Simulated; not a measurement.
The system is CuO.

```
CELL_PARAMETERS angstrom
1.99097 -2.15355 0.00000
1.99097 2.15355 0.00000
0.00000 0.00000 5.15593
ATOMIC_POSITIONS crystal
Cu 0.50000 0.00000 0.00000
Cu 0.00000 0.50000 0.50000
O 0.50000 0.50000 0.25000
O 0.50000 0.50000 0.75000
```

Measurements of this composition are mostly on another form, of space group No. 15.

| Item | Value |
| --- | --- |
| Program | unnamed code |
| Task | single point |
| Functional | PBEsol |
| Potentials or basis | built-in PAW |
| Cutoff | 420 eV (not typed: the program's choice for these potentials) |
| k mesh | 9 × 9 × 5 |
| Occupations | fermi-dirac, width 0.05 eV |
| Spin | no spin polarisation |

On this cell: pressure -6.0 GPa; largest force under 0.003 eV/Å; band gap on the k mesh none (metal or under the smearing width).

The same run follows on a disturbed copy (atoms moved at random, drawn with an rms of 0.05 Å):

```xyz
4
Lattice="1.9910 -2.1536 0.0000 1.9910 2.1536 0.0000 0.0000 0.0000 5.1559" Properties=species:S:1:pos:R:3 pbc="T T T"
Cu    0.9825   -1.0968   -0.0160
Cu    0.9693    1.0564    2.5449
O     1.9939    0.0278    1.2999
O     2.0088   -0.0174    3.8223
```

Problem. What does the disturbed cell give?

Solution. The energy (extrapolated to zero smearing) moves by +7.2 meV/atom; pressure -5.8 GPa; largest force 0.608 eV/Å; band gap on the k mesh none (metal or under the smearing width).

Forces in eV/Å, atoms in the order of the input:
```
Cu   0.269  0.289 -0.089
Cu   0.205  0.090  0.245
O   -0.180 -0.302 -0.496
O   -0.293 -0.077  0.339
```

Stress tensor (GPa, compression positive):
```
-4.30 -0.79 -0.78
-0.79 -5.89  0.34
-0.78  0.34 -7.19
```

Caveats: the run has no spin polarisation; semilocal functionals often make such compounds metallic where correlation or magnetic order opens a gap, which also shifts bond lengths; the PAW data sets come from PBE, with cores solved anew for the run's functional, which leaves a small shift of forces and pressure.

Run times: of two timed runs behind this (PBEsol single point; inputs of 4 atoms), the shorter took 3.2 s of wall time and the longer 14 s, on one thread of Intel Xeon at 2.3 GHz. Launch command: `dft run input.yaml --threads 1 --pin off --max-ram 3584MiB --backend cpu --events-out ev --progress --plain --runs-dir out`. The hosts were shared, and the program was a development build.
